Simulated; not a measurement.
**V2CoO6: which magnetic order is lowest?**

```xyz
18
Lattice="9.2560 -3.5080 0.0000 4.6280 1.7540 0.0000 -2.4338 0.0000 6.1628" Properties=species:S:1:pos:R:3 pbc="T T T"
V     6.6244    0.0298    2.1237
V     0.1978    0.0298    4.0391
Co    0.0000    0.0000    0.0000
O     5.7857    0.0667    0.6779
O     1.0365    0.0667    5.4849
O     8.2579    0.0456    1.7071
O    -1.4357    0.0456    4.4557
O     5.0325    0.0561    3.4758
O     1.7897    0.0561    2.6870
V    11.2524   -1.7242    2.1237
V     4.8258   -1.7242    4.0391
Co    4.6280   -1.7540    0.0000
O    10.4137   -1.6873    0.6779
O     5.6645   -1.6873    5.4849
O    12.8859   -1.7084    1.7071
O     3.1923   -1.7084    4.4557
O     9.6605   -1.6979    3.4758
O     6.4177   -1.6979    2.6870
```

All energies were calculated with an electronic-structure code (PBE with U_eff = 3.3 eV on Co d, U_eff = 3.1 eV on V d (all-electron-ortho-atomic projectors); 420 eV; 4×7×4 Γ-centred mesh; fermi-dirac occupations of width 0.050 eV). The atoms are fixed and numbered as listed; spin is collinear, without spin-orbit coupling.

The cycle has several fixed points for this cell. Moments (μB):

| state | Co3 | Co12 | other atoms together | size of the net moment a cell |
| --- | --- | --- | --- | --- |
| A | 0.00 | 0.00 | 0.00 | 0.00 |
| B | 2.51 | 2.51 | 0.39 | 6.00 |
| C | 2.51 | -2.51 | 0.00 | 0.00 |

Site moments are taken in small spheres that don't touch (radius about 0.4 of the atom's shortest bond), so those of the magnetic atoms read low, and they needn't add up to the net moment. State A was run without spin polarisation.

Problem. Rank the states by energy at zero smearing.

Solution. State B (parallel moments) comes first by a margin too small to trust; C (antiparallel, compensated) lies 0.2 meV above it, A (without moments) lies 211 meV above it, all counted an atom of the cell. The two lowest differ by only 1.4 meV for each atom with a column above, which mesh or functional could overturn.

Problem. What does magnetism gain here?

Solution. 211 meV an atom of the cell, or 1903 meV for each Co atom, against state A, which has none. A run without spin would miss this and give wrong energies and forces. That state isn't the paramagnet, which keeps its moments, so this is no ordering energy, and a U raises it further by its penalty on part-filled orbitals.

Of 4 runs begun from atoms with typed moments, each in a different pattern, 2 ended in state B: one start isn't enough to call a state the ground state.

The cell is that of a Crystallography Open Database entry, unchanged but doubled along one cell vector so that moments can oppose.

Caveats: only orders that fit this cell and collinear spins were tried, so the true order may need a larger cell or canted moments; atoms and cell are not relaxed, and each state would relax in its own way; the U is a value in common use, not computed for this crystal; the k mesh is coarse, so differences of a few meV are uncertain where a state is a metal; one start a pattern, so a lower state of the same pattern may exist.
